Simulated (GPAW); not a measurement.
Here is a GPAW 26.7.0 calculation.

run.py

```python
from ase import Atoms
from ase.calculators.mixing import SumCalculator
from ase.filters import FrechetCellFilter
from ase.io import write
from ase.optimize import FIRE
from ase.units import GPa
from dftd4.ase import DFTD4
from gpaw import GPAW, PW

atoms = Atoms(['Pt'],
              cell=[[0.0, 1.9609, 1.9609],
                    [1.9609, 0.0, 1.9609],
                    [1.9609, 1.9609, 0.0]],
              scaled_positions=[[0.0, 0.0, 0.0]],
              pbc=True)

calc = GPAW(mode=PW(600),
            xc='RPBE',
            kpts={'size': (12, 12, 12), 'gamma': True},
            occupations={'name': 'fermi-dirac', 'width': 0.05},
            nbands=17,
            convergence={'density': 1e-05, 'forces': 0.0001},
            maxiter=150,
            txt='gpaw.txt')
atoms.calc = SumCalculator([calc, DFTD4(method='rpbe')])
opt = FIRE(FrechetCellFilter(atoms, scalar_pressure=10 * GPa), trajectory='relax.traj', logfile='-')
done = opt.run(fmax=0.05, steps=100)
calc.write('gs.gpw')
write('result.traj', atoms)
print('Converged:', done)
print('Cell:', atoms.cell.cellpar().round(4))
print('Volume:', round(atoms.get_volume(), 4))
print(atoms.get_scaled_positions().round(5))
```

Potentials or basis: the program's PAW data sets (release 1.2.1) made for this functional, pw.

The run is started by

```sh
$ OMP_NUM_THREADS=1 python run.py
```

(1) What does it give for the dispersion energy per atom?

(2) Estimate the space group after relaxing (to 0.05 Å).

(3) Predict the relaxed volume.

(4) Estimate the relaxed cell.

## Answers

(1) -1.507 eV.

(2) Fm-3m (No. 225).

(3) 14.60 Å³/atom.

(4) a = 2.744 Å, b = 2.744 Å, c = 2.744 Å, α = 60.00°, β = 60.00°, γ = 60.00°.

Caveat: the real-space grid changes only in steps as the cell moves; pairwise dispersion overbinds metals, which lowers pressure and volume.

The RPBE+D4 cell relaxation behind this took 1.8 min of wall time on one thread of Arm Neoverse V1. The host was shared with other jobs, which can slow a run.
